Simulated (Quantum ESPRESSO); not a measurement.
**HgS: zone-centre phonons under several settings**

```
CELL_PARAMETERS angstrom
0.00000 2.92585 2.92585
2.92585 0.00000 2.92585
2.92585 2.92585 0.00000
ATOMIC_POSITIONS crystal
Hg 0.00000 0.00000 0.00000
S 0.75000 0.75000 0.75000
```

Measurements of this composition are mostly on another form, of space group No. 152.

All runs used Quantum ESPRESSO 7.5; k mesh 8 × 8 × 8; no spin polarisation.

```tsv
level	potentials	geometry	cutoff (eV)	occupations	volume (Å³/atom)	pressure (GPa)	lowest optical mode without the field (cm⁻¹)
LDA	PseudoDojo 0.4.1 SR LDA standard	relaxed cell	816	methfessel-paxton, width 0.2 eV	24.47	0.0	182
LDA	PseudoDojo 0.4.1 SR LDA standard	given cell, atoms relaxed	816	cold, width 0.272 eV	25.05	?	?
WC	PseudoDojo 0.4.1 SR PBE standard	given cell, atoms relaxed	898	methfessel-paxton, width 0.2 eV	25.05	1.1	178
```

What stands in the row left open?

Pressure -1.5 GPa; lowest optical mode without the field 173 cm⁻¹.

Caveats: the potentials were made for another functional, which shifts forces and pressure (some runs).

Wall-clock times: LDA phonon run (2 runs), 7.1 to 9 min each; WC phonon run, 12 min. They ran on one thread of Arm Neoverse V1. Each time covers all that its run computed. The hosts were shared with other jobs.
